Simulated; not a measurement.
# How the vibrations of HfO$_{2}$ change with volume

These are results of an electronic-structure code, DFT PBE, scalar-relativistic, plane waves, PAW, not measurements. Cutoff 420 eV, 8×8×8 k-points (Γ-centred), fixed occupations. No spin polarisation. Phonons by linear response, acoustic sum rule imposed.

Equilibrium structure at this level:
```cif
data_structure
_symmetry_space_group_name_H-M 'Fm-3m'
_symmetry_Int_Tables_number 225
_cell_length_a 5.0976
_cell_length_b 5.0976
_cell_length_c 5.0976
_cell_angle_alpha 90.000
_cell_angle_beta 90.000
_cell_angle_gamma 90.000
_cell_volume 132.46
loop_
_atom_site_label
_atom_site_type_symbol
_atom_site_symmetry_multiplicity
_atom_site_Wyckoff_symbol
_atom_site_fract_x
_atom_site_fract_y
_atom_site_fract_z
_atom_site_occupancy
Hf1 Hf 4 a 0.00000 0.00000 0.00000 1
O1 O 8 c 0.25000 0.75000 0.75000 1
```

Spin–orbit coupling is left out, which matters for heavy elements.

Cells at 0.98 and 1.02 times the equilibrium volume were relaxed in shape and atoms as far as symmetry leaves them free; γ = −d ln ν / d ln V, modes matched by rank.

Question: Give the optical frequencies at Γ without the LO field (cm⁻¹) at the three volumes and the mode Grüneisen parameters.

Answer:
```
0.98 V    V  1.02 V     γ  degeneracy
   237  216     195  4.83           3
   580  563     547  1.49           3
```

Question: What pressures hold the two strained cells, and what bulk modulus follows?

Answer: 5.18 GPa at 0.98 V and -4.67 GPa at 1.02 V, so B = −dP/d ln V ≈ 246 GPa.

Question: How does the gap respond?

Answer: It is 3.80, 3.75 and 3.70 eV at 0.98, 1 and 1.02 V: dE_g/d ln V = -2.5 eV.

Question: And the dielectric constants (a third of the trace)?

Answer: ε∞: 5.29, 5.30, 5.32; ε0: 36.0, 41.4, 48.6, in order of rising volume.

This fluorite-type form isn't the usual stable structure of the compound.

Wall-clock times, where recorded: PBE single point (2 runs, 3 atoms), 0.87 to 0.92 s each on one thread of Intel Xeon Platinum 8488C (Sapphire Rapids); PBE cell relaxation (3 atoms), 11 s on one thread of Intel Xeon at 2.5 GHz (Skylake/Cascade Lake); PBE phonon run (3 runs), 23 to 27 s each on one thread of Intel Xeon Platinum 8488C (Sapphire Rapids). The times give a sense of scale, and aren't a controlled comparison. The hosts were shared with other jobs. The program was a development build.
